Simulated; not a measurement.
# ZrSe3: the band gap up the ladder of functionals

One table from this session's results is given with a row withheld; the runs are named, their logs left out.

The runs shown are made with an electronic-structure code. PAW datasets, plane waves. Calculated at 0 K for a non-magnetic cell.

## The system as given

The cell was relaxed beforehand with r2SCAN+rVV10.

Space group P2_1/m (No. 11), monoclinic; conventional cell a = 5.457 Å, b = 3.764 Å, c = 9.480 Å, β = 97.6°, 24.12 Å³ an atom. Near Zr stand 8 Se at 2.73–2.90 Å; near Se stand 4 Zr at 2.73–2.90 Å; near Se stand 1 Se at 2.35 Å and 2 Zr at 2.74 Å; near Se stand 1 Se at 2.35 Å and 2 Zr at 2.76 Å.

The structure in full:

Space group P2_1/m (No. 11). a = 5.457 Å, b = 3.764 Å, c = 9.480 Å, α = 90.00°, β = 97.62°, γ = 90.00°
```json
{"atom": "Zr", "site": "2e", "symmetry": "m", "x": "0.2856", "y": "0.2500", "z": "0.6563"}
{"atom": "Se", "site": "2e", "symmetry": "m", "x": "0.7631", "y": "0.2500", "z": "0.5548"}
{"atom": "Se", "site": "2e", "symmetry": "m", "x": "0.4564", "y": "0.2500", "z": "0.1734"}
{"atom": "Se", "site": "2e", "symmetry": "m", "x": "0.8850", "y": "0.2500", "z": "0.1678"}
```

The first run:

The input, input.yaml:

```yaml
crystal:
  lattice:
    - [5.4567403302, 0.0, -0.004820167]
    - [0.0, 3.7637500435, 0.0]
    - [-1.2480607019, 0.0, 9.3973263723]
  atoms:
    - { symbol: Zr, position: [0.2855626174, 0.25, 0.6562981105] }
    - { symbol: Zr, position: [0.7144373826, 0.75, 0.3437018895] }
    - { symbol: Se, position: [0.7630853459, 0.25, 0.5547516662] }
    - { symbol: Se, position: [0.2369146541, 0.75, 0.4452483338] }
    - { symbol: Se, position: [0.4564100478, 0.25, 0.1734311393] }
    - { symbol: Se, position: [0.5435899522, 0.75, 0.8265688607] }
    - { symbol: Se, position: [0.8849707552, 0.25, 0.1677588557] }
    - { symbol: Se, position: [0.1150292448, 0.75, 0.8322411443] }
kpoints:
  mp_grid: { grid: [6, 8, 4] }
  band_path:
    path:
      - [0.0, 0.0, 0.0]
      - [-1.746578177958e-35, 0.5, -7.365284705542e-18]
      - [-1.94542748834e-20, 0.5, 0.5]
      - [-1.94542748834e-20, -1.40802261966e-35, 0.5]
      - [0.0, 0.0, 0.0]
      - [-0.5, -1.336925447324e-19, 0.5]
      - [-0.5, 0.5, 0.5]
      - [-1.746578177958e-35, 0.5, -7.365284705542e-18]
      - [-0.5, 0.5, 5.386270758552e-17]
      - [-0.5, -1.336925447324e-19, 7.153245581587e-17]
      - [0.0, 0.0, 0.0]
    npoints: 10
hamiltonian:
  xc: pbe
scf:
  occupations: { method: fermi_dirac, width: 0.02 }
  n_extra_bands: 6
output:
  forces: true
  stress: true
  eigenvalues: true
  write_density: true
  write_potential: true
  elf: true
  volumetric_format: npy
```

Started as:

```console
$ dft run input.yaml --threads 8 --pin off --max-ram 20275MiB --backend cpu --events-out ev --progress --plain --runs-dir out
```

Among the steps run: PBE bands along the symmetry lines; r2SCAN at the same geometry; HSE06 at the same geometry; Single point with PBE+SOC; Single point with PBE0; LDA; One-shot GW from PBE.

One of the session's tables, all rows but one given; the rest of the session is left out.

```
                     level  gap (eV)
                       PBE      0.39
                    r2SCAN         ?
                     HSE06      1.09
                   PBE+SOC      0.33
                      PBE0      1.76
                       LDA      0.31
G0W0@PBE (576 empty bands)      1.03
```

**Question.** Estimate the row for r2SCAN.

The run gave: gap (eV): 0.66. In the column «gap (eV)» it lies between PBE (0.39) and G0W0@PBE (576 empty bands) (1.03).

Meshes: PBE 6×8×4, r2SCAN 6×8×4, HSE06 4×4×2, PBE+SOC 6×8×4, PBE0 4×4×2, LDA 6×8×4

The gap runs from 0.31 eV (LDA) to 1.76 eV (PBE0). Against G0W0@PBE, PBE is short by 0.64 eV, at 38 % of it, and r2SCAN 64 %. PBE0 lies 0.67 eV above HSE06, which differs from it by screening the long-range exchange. G0W0 values are finite-basis, finite-mesh values.

To keep in mind: Warnings in the runs' records: stress scf threshold loose, stress exchange threshold loose.

Wall time of the runs with 8 atoms in the input, where recorded: LDA single point, 5.5 s; PBE band structure, 9.9 s; r2SCAN single point, 12 s; PBE0 single point, 81 s; HSE06 single point, 83 s. They ran on 8 threads of Intel Xeon Platinum 8488C (Sapphire Rapids). Each time covers all that its run computed. The hosts were shared, so the times are rough. The program was a development build.
